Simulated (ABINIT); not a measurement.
# BaO (Fm-3m) in ABINIT: notebook

Runs on BaO. Level: PBE. Tasks: equation of state.

Everything below comes from runs of ABINIT 10.8.3 (patched build). Logs are shortened: lines on timing, memory, paths and dates and some standing lists are left out, and cuts for length are marked. The log counts tension as positive stress, the text compression.

## 1. Starting point

The structure is cubic, space group Fm-3m (No. 225). The conventional cell has a = 5.500 Å, b = 5.500 Å, c = 5.500 Å, α = 90.00°, β = 90.00°, γ = 90.00°. Around Ba (site symmetry m-3m) lie 6 O at 2.75 Å. O (site symmetry m-3m) is surrounded by 6 Ba at 2.75 Å.

## 2. Equation of state, PBE

run.abi

```
ndtset 7
getwfk -1
scalecart1 3*0.9795861087
scalecart2 3*0.9864848297
scalecart3 3*0.9932883884
scalecart4 3*1.0000000000
scalecart5 3*1.0066227096
scalecart6 3*1.0131594038
scalecart7 3*1.0196128224

pp_dirpath "./"
pseudos "56_Ba_10_2.8_2.8_pbe_n_v1.0.psp8, 08_O_6_1.2_1.4_pbe_n_v1.0.psp8"

acell 3.8890872965 3.8890872965 3.8890872965 Angstrom
rprim
     0.0000000000     0.7071067812     0.7071067812
     0.7071067812     0.0000000000     0.7071067812
     0.7071067812     0.7071067812     0.0000000000
ntypat 2
znucl 56 8
natom 2
typat 1 2
xred
     0.0000000000     0.0000000000     0.0000000000
     0.5000000000     0.5000000000     0.5000000000

ecut 40.0

kptopt 1
ngkpt 8 8 8
nshiftk 1
shiftk 0.0 0.0 0.0

ixc 11

nband 12
occopt 3
tsmear 0.05 eV

nstep 100
tolvrs 1.0e-10

iomode 3
prtwf 1
prtden 0
prteig 0
prtebands 0
```

Potentials or basis: SPMS NC PBE v1.0.

Run with:

```console
> abinit run.abi > log 2>&1
```

run.abo:

```text
.Version 10.8.3 of ABINIT
 DATASET    1 : space group Fm -3 m (#225); Bravais cF (face-center cubic)
================================================================================
 Values of the parameters that define the memory need for DATASET  1.
     intxc =       0    ionmov =       0      iscf =       7    lmnmax =       8
     lnmax =       8     mgfft =      45  mpssoang =       4    mqgrid =    3001
     natom =       2  nloc_mem =       1    nspden =       1   nspinor =       1
    nsppol =       1      nsym =      48    n1xccc =    2501    ntypat =       2
    occopt =       3   xclevel =       2
       mpw =        3200          nfft =       91125          nkpt =          29
================================================================================
================================================================================
[... 61 lines left out ...]
 DATASET    7 : space group Fm -3 m (#225); Bravais cF (face-center cubic)
================================================================================
 Values of the parameters that define the memory need for DATASET  7.
     intxc =       0    ionmov =       0      iscf =       7    lmnmax =       8
     lnmax =       8     mgfft =      45  mpssoang =       4    mqgrid =    3001
     natom =       2  nloc_mem =       1    nspden =       1   nspinor =       1
    nsppol =       1      nsym =      48    n1xccc =    2501    ntypat =       2
    occopt =       3   xclevel =       2
       mpw =        3636          nfft =       91125          nkpt =          29
================================================================================
================================================================================

--------------------------------------------------------------------------------
------------- Echo of variables that govern the present computation ------------
--------------------------------------------------------------------------------
 -outvars: echo values of preprocessed input variables --------
            acell      7.3493098701E+00  7.3493098701E+00  7.3493098701E+00 Bohr
              amu      1.37327000E+02  1.59994000E+01
             ecut      4.00000000E+01 Hartree
           getwfk          -1
              ixc          11
           jdtset        1    2    3    4    5    6    7
         kptrlatt        8    0    0      0    8    0      0    0    8
          kptrlen1     5.75942549E+01
          kptrlen2     5.79998616E+01
          kptrlen3     5.83998733E+01
          kptrlen4     5.87944790E+01
          kptrlen5     5.91838577E+01
          kptrlen6     5.95681793E+01
          kptrlen7     5.99476046E+01
            natom           2
            nband          12
           ndtset           7
            ngfft          45      45      45
             nkpt          29
            nstep         100
             nsym          48
           ntypat           2
           occopt           3
           prtden           0
        prtebands           0
           prteig           0
            rprim1     0.0000000000E+00  6.9267198023E-01  6.9267198023E-01
                       6.9267198023E-01  0.0000000000E+00  6.9267198023E-01
                       6.9267198023E-01  6.9267198023E-01  0.0000000000E+00
            rprim2     0.0000000000E+00  6.9755011263E-01  6.9755011263E-01
                       6.9755011263E-01  0.0000000000E+00  6.9755011263E-01
                       6.9755011263E-01  6.9755011263E-01  0.0000000000E+00
            rprim3     0.0000000000E+00  7.0236095512E-01  7.0236095512E-01
                       7.0236095512E-01  0.0000000000E+00  7.0236095512E-01
                       7.0236095512E-01  7.0236095512E-01  0.0000000000E+00
            rprim4     0.0000000000E+00  7.0710678120E-01  7.0710678120E-01
                       7.0710678120E-01  0.0000000000E+00  7.0710678120E-01
                       7.0710678120E-01  7.0710678120E-01  0.0000000000E+00
            rprim5     0.0000000000E+00  7.1178974407E-01  7.1178974407E-01
                       7.1178974407E-01  0.0000000000E+00  7.1178974407E-01
                       7.1178974407E-01  7.1178974407E-01  0.0000000000E+00
            rprim6     0.0000000000E+00  7.1641188486E-01  7.1641188486E-01
                       7.1641188486E-01  0.0000000000E+00  7.1641188486E-01
                       7.1641188486E-01  7.1641188486E-01  0.0000000000E+00
            rprim7     0.0000000000E+00  7.2097514092E-01  7.2097514092E-01
                       7.2097514092E-01  0.0000000000E+00  7.2097514092E-01
                       7.2097514092E-01  7.2097514092E-01  0.0000000000E+00
          spgroup         225
           tolvrs      1.00000000E-10
           tsmear      1.83746611E-03 Hartree
            typat      1  2
           xangst1     0.0000000000E+00  0.0000000000E+00  0.0000000000E+00
                       2.6938617990E+00  2.6938617990E+00  2.6938617990E+00
           xangst2     0.0000000000E+00  0.0000000000E+00  0.0000000000E+00
                       2.7128332817E+00  2.7128332817E+00  2.7128332817E+00
           xangst3     0.0000000000E+00  0.0000000000E+00  0.0000000000E+00
                       2.7315430681E+00  2.7315430681E+00  2.7315430681E+00
           xangst4     0.0000000000E+00  0.0000000000E+00  0.0000000000E+00
                       2.7500000000E+00  2.7500000000E+00  2.7500000000E+00
           xangst5     0.0000000000E+00  0.0000000000E+00  0.0000000000E+00
                       2.7682124514E+00  2.7682124514E+00  2.7682124514E+00
           xangst6     0.0000000000E+00  0.0000000000E+00  0.0000000000E+00
                       2.7861883605E+00  2.7861883605E+00  2.7861883605E+00
           xangst7     0.0000000000E+00  0.0000000000E+00  0.0000000000E+00
                       2.8039352616E+00  2.8039352616E+00  2.8039352616E+00
            xcart1     0.0000000000E+00  0.0000000000E+00  0.0000000000E+00
                       5.0906610211E+00  5.0906610211E+00  5.0906610211E+00
            xcart2     0.0000000000E+00  0.0000000000E+00  0.0000000000E+00
                       5.1265119277E+00  5.1265119277E+00  5.1265119277E+00
            xcart3     0.0000000000E+00  0.0000000000E+00  0.0000000000E+00
                       5.1618682999E+00  5.1618682999E+00  5.1618682999E+00
            xcart4     0.0000000000E+00  0.0000000000E+00  0.0000000000E+00
                       5.1967468463E+00  5.1967468463E+00  5.1967468463E+00
            xcart5     0.0000000000E+00  0.0000000000E+00  0.0000000000E+00
                       5.2311633915E+00  5.2311633915E+00  5.2311633915E+00
            xcart6     0.0000000000E+00  0.0000000000E+00  0.0000000000E+00
                       5.2651329365E+00  5.2651329365E+00  5.2651329365E+00
            xcart7     0.0000000000E+00  0.0000000000E+00  0.0000000000E+00
                       5.2986697193E+00  5.2986697193E+00  5.2986697193E+00
             xred      0.0000000000E+00  0.0000000000E+00  0.0000000000E+00
                       5.0000000000E-01  5.0000000000E-01  5.0000000000E-01
            znucl       56.00000    8.00000

================================================================================

 chkinp: Checking input parameters for consistency, jdtset=   1.

 chkinp: Checking input parameters for consistency, jdtset=   2.
[... 33 lines left out ...]
 getcut: wavevector=  0.0000  0.0000  0.0000  ngfft=  45  45  45
         ecut(hartree)=     40.000   => boxcut(ratio)=   2.14669

--- Pseudopotential description ------------------------------------------------
- pspini: atom type   1  psp file is ./56_Ba_10_2.8_2.8_pbe_n_v1.0.psp8
    8   11    3    4       600   0.00000      pspcod,pspxc,lmax,lloc,mmax,r2well
    5.99000000000000    5.00000000000000    0.00000000000000   rchrg,fchrg,qchrg
     nproj     2     2     2     2
     extension_switch     1

- pspini: atom type   2  psp file is ./08_O_6_1.2_1.4_pbe_n_v1.0.psp8
    8   11    2    4       600   0.00000      pspcod,pspxc,lmax,lloc,mmax,r2well
    5.99000000000000    4.00000000000000    0.00000000000000   rchrg,fchrg,qchrg
     nproj     2     2     1
     extension_switch     1

   5.41983893E+02                                ecore*ucvol(ha*bohr**3)
--------------------------------------------------------------------------------

================================================================================

--- !BeginCycle
iteration_state: {dtset: 1, }
solver: {iscf: 7, nstep: 100, nline: 4, wfoptalg: 0, }
tolerances: {tolvrs: 1.00E-10, }
...
[... 1037 lines left out ...]
-Cartesian components of stress tensor (GPa)         [Pressure= -1.4601E+00 GPa]
- sigma(1 1)=  1.46012032E+00  sigma(3 2)=  0.00000000E+00
- sigma(2 2)=  1.46012032E+00  sigma(3 1)=  0.00000000E+00
- sigma(3 3)=  1.46012032E+00  sigma(2 1)=  0.00000000E+00

== END DATASET(S) ==============================================================
================================================================================

 -outvars: echo values of variables after computation  --------
            acell      7.3493098701E+00  7.3493098701E+00  7.3493098701E+00 Bohr
           etotal1    -4.4894909319E+01
           etotal2    -4.4896342303E+01
           etotal3    -4.4897387180E+01
           etotal4    -4.4898083616E+01
           etotal5    -4.4898467529E+01
           etotal6    -4.4898570285E+01
           etotal7    -4.4898420944E+01
            fcart1    -0.0000000000E+00 -0.0000000000E+00 -0.0000000000E+00
                      -0.0000000000E+00 -0.0000000000E+00 -0.0000000000E+00
            fcart2    -0.0000000000E+00 -0.0000000000E+00 -0.0000000000E+00
                      -0.0000000000E+00 -0.0000000000E+00 -0.0000000000E+00
            fcart3    -0.0000000000E+00 -0.0000000000E+00 -0.0000000000E+00
                      -0.0000000000E+00 -0.0000000000E+00 -0.0000000000E+00
            fcart4    -0.0000000000E+00 -0.0000000000E+00 -0.0000000000E+00
                      -0.0000000000E+00 -0.0000000000E+00 -0.0000000000E+00
            fcart5    -0.0000000000E+00 -0.0000000000E+00 -0.0000000000E+00
                      -0.0000000000E+00 -0.0000000000E+00 -0.0000000000E+00
[... 38 lines left out ...]
                       0.0000000000E+00  0.0000000000E+00  0.0000000000E+00
           xangst1     0.0000000000E+00  0.0000000000E+00  0.0000000000E+00
                       2.6938617990E+00  2.6938617990E+00  2.6938617990E+00
           xangst2     0.0000000000E+00  0.0000000000E+00  0.0000000000E+00
                       2.7128332817E+00  2.7128332817E+00  2.7128332817E+00
           xangst3     0.0000000000E+00  0.0000000000E+00  0.0000000000E+00
                       2.7315430681E+00  2.7315430681E+00  2.7315430681E+00
           xangst4     0.0000000000E+00  0.0000000000E+00  0.0000000000E+00
                       2.7500000000E+00  2.7500000000E+00  2.7500000000E+00
           xangst5     0.0000000000E+00  0.0000000000E+00  0.0000000000E+00
                       2.7682124514E+00  2.7682124514E+00  2.7682124514E+00
           xangst6     0.0000000000E+00  0.0000000000E+00  0.0000000000E+00
                       2.7861883605E+00  2.7861883605E+00  2.7861883605E+00
           xangst7     0.0000000000E+00  0.0000000000E+00  0.0000000000E+00
                       2.8039352616E+00  2.8039352616E+00  2.8039352616E+00
             xred      0.0000000000E+00  0.0000000000E+00  0.0000000000E+00
                       5.0000000000E-01  5.0000000000E-01  5.0000000000E-01
 Calculation completed.
```

It took 5.5 min on 1 thread of Arm Neoverse V1, shared host; peak memory 0.13 GiB.

Results:

```
Equilibrium volume                      : 21.58 Å³/atom
Bulk modulus                            : 69 GPa
Pressure derivative of the bulk modulus : 4.5
```

Energy against volume, from the lowest point:
| volume (Å³/atom) | energy (meV/atom) |
| --- | --- |
| 19.549 | 49.81 |
| 19.965 | 30.31 |
| 20.381 | 16.10 |
| 20.797 | 6.62 |
| 21.213 | 1.40 |
| 21.629 | 0.00 |
| 22.045 | 2.03 |

Caveat: pressures at fixed basis lie under the slope of the energies.

## 3. Equation of state, PBE

Edit run.abi of step 2 so:

```diff
@@ -11,3 +11,3 @@
 pp_dirpath "./"
-pseudos "56_Ba_10_2.8_2.8_pbe_n_v1.0.psp8, 08_O_6_1.2_1.4_pbe_n_v1.0.psp8"
+pseudos "Ba.GGA_PBE-JTH.xml, O.GGA_PBE-JTH.xml"
 
@@ -26,3 +26,5 @@
 
-ecut 40.0
+ecut 23.0
+pawecutdg 45.0
+pawxcdev 0
 
@@ -40,3 +42,3 @@
 nstep 100
-tolvrs 1.0e-10
+tolvrs 1.0e-9
```

Potentials or basis: JTH PAW PBE v2.0.

Run with:

```console
> abinit run.abi > log 2>&1
```

run.abo:

```text
.Version 10.8.3 of ABINIT
 DATASET    1 : space group Fm -3 m (#225); Bravais cF (face-center cubic)
================================================================================
 Values of the parameters that define the memory need for DATASET  1.
     intxc =       0    ionmov =       0      iscf =      17    lmnmax =      18
     lnmax =       6     mgfft =      32  mpssoang =       3    mqgrid =    3001
     natom =       2  nloc_mem =       2    nspden =       1   nspinor =       1
    nsppol =       1      nsym =      48    n1xccc =       1    ntypat =       2
    occopt =       3   xclevel =       2
       mpw =        1400          nfft =       32768          nkpt =          29
 PAW method is used; the additional fine FFT grid is defined by:
   mgfftf=        45    nfftf =     91125
================================================================================
================================================================================
[... 71 lines left out ...]
 DATASET    7 : space group Fm -3 m (#225); Bravais cF (face-center cubic)
================================================================================
 Values of the parameters that define the memory need for DATASET  7.
     intxc =       0    ionmov =       0      iscf =      17    lmnmax =      18
     lnmax =       6     mgfft =      36  mpssoang =       3    mqgrid =    3001
     natom =       2  nloc_mem =       2    nspden =       1   nspinor =       1
    nsppol =       1      nsym =      48    n1xccc =       1    ntypat =       2
    occopt =       3   xclevel =       2
       mpw =        1587          nfft =       46656          nkpt =          29
 PAW method is used; the additional fine FFT grid is defined by:
   mgfftf=        48    nfftf =    110592
================================================================================
================================================================================

--------------------------------------------------------------------------------
------------- Echo of variables that govern the present computation ------------
--------------------------------------------------------------------------------
 -outvars: echo values of preprocessed input variables --------
            acell      7.3493098701E+00  7.3493098701E+00  7.3493098701E+00 Bohr
              amu      1.37327000E+02  1.59994000E+01
             ecut      2.30000000E+01 Hartree
           getwfk          -1
[... 1273 lines left out ...]

 getcut : COMMENT -
  Note that boxcut > 2.2 ; recall that boxcut=Gcut(box)/Gcut(sphere) = 2
  is sufficient for exact treatment of convolution.
  Such a large boxcut is a waste : you could raise ecut
  e.g. ecut=   28.474169 Hartrees makes boxcut=2

 Fine grid specifications (used for densities):

 getcut: wavevector=  0.0000  0.0000  0.0000  ngfft=  48  48  48
         ecut(hartree)=     45.000   => boxcut(ratio)=   2.12123
--------------------------------------------------------------------------------
[... 146 lines left out ...]
-Cartesian components of stress tensor (GPa)         [Pressure= -1.1055E-01 GPa]
- sigma(1 1)=  1.10550916E-01  sigma(3 2)=  0.00000000E+00
- sigma(2 2)=  1.10550916E-01  sigma(3 1)=  0.00000000E+00
- sigma(3 3)=  1.10550916E-01  sigma(2 1)=  0.00000000E+00

== END DATASET(S) ==============================================================
================================================================================

 -outvars: echo values of variables after computation  --------
            acell      7.3493098701E+00  7.3493098701E+00  7.3493098701E+00 Bohr
           etotal1    -4.2076958494E+01
           etotal2    -4.2078794419E+01
           etotal3    -4.2080205615E+01
           etotal4    -4.2081238073E+01
           etotal5    -4.2081932553E+01
           etotal6    -4.2082325692E+01
           etotal7    -4.2082446772E+01
            fcart1    -0.0000000000E+00 -0.0000000000E+00 -0.0000000000E+00
                      -0.0000000000E+00 -0.0000000000E+00 -0.0000000000E+00
            fcart2    -0.0000000000E+00 -0.0000000000E+00 -0.0000000000E+00
                      -0.0000000000E+00 -0.0000000000E+00 -0.0000000000E+00
            fcart3    -0.0000000000E+00 -0.0000000000E+00 -0.0000000000E+00
                      -0.0000000000E+00 -0.0000000000E+00 -0.0000000000E+00
            fcart4    -0.0000000000E+00 -0.0000000000E+00 -0.0000000000E+00
                      -0.0000000000E+00 -0.0000000000E+00 -0.0000000000E+00
            fcart5    -0.0000000000E+00 -0.0000000000E+00 -0.0000000000E+00
                      -0.0000000000E+00 -0.0000000000E+00 -0.0000000000E+00
[... 38 lines left out ...]
                       0.0000000000E+00  0.0000000000E+00  0.0000000000E+00
           xangst1     0.0000000000E+00  0.0000000000E+00  0.0000000000E+00
                       2.6938617990E+00  2.6938617990E+00  2.6938617990E+00
           xangst2     0.0000000000E+00  0.0000000000E+00  0.0000000000E+00
                       2.7128332817E+00  2.7128332817E+00  2.7128332817E+00
           xangst3     0.0000000000E+00  0.0000000000E+00  0.0000000000E+00
                       2.7315430681E+00  2.7315430681E+00  2.7315430681E+00
           xangst4     0.0000000000E+00  0.0000000000E+00  0.0000000000E+00
                       2.7500000000E+00  2.7500000000E+00  2.7500000000E+00
           xangst5     0.0000000000E+00  0.0000000000E+00  0.0000000000E+00
                       2.7682124514E+00  2.7682124514E+00  2.7682124514E+00
           xangst6     0.0000000000E+00  0.0000000000E+00  0.0000000000E+00
                       2.7861883605E+00  2.7861883605E+00  2.7861883605E+00
           xangst7     0.0000000000E+00  0.0000000000E+00  0.0000000000E+00
                       2.8039352616E+00  2.8039352616E+00  2.8039352616E+00
             xred      0.0000000000E+00  0.0000000000E+00  0.0000000000E+00
                       5.0000000000E-01  5.0000000000E-01  5.0000000000E-01
 Calculation completed.
```

Run time: 2.1 min. Hardware: 1 thread of Arm Neoverse V1, shared host; peak memory 0.16 GiB.

Results:

```
Equilibrium volume : 22.04 Å³/atom (rough: see the caveat)
Bulk modulus       : 67 GPa (rough)
```

Energy against volume, from the lowest point:
```tsv
volume (Å³/atom)	energy (meV/atom)
19.549	74.67
19.965	49.69
20.381	30.49
20.797	16.45
21.213	7.00
21.629	1.65
22.045	0.00
```

Caveat: this set's barium file shifts pressures by 1.5 GPa and gaps by 0.1 eV against other sets; pressures at fixed basis lie under the slope of the energies; the minimum lies near or beyond the end of the volumes run. The run has no spin-orbit coupling, so splittings on Ba are missing.
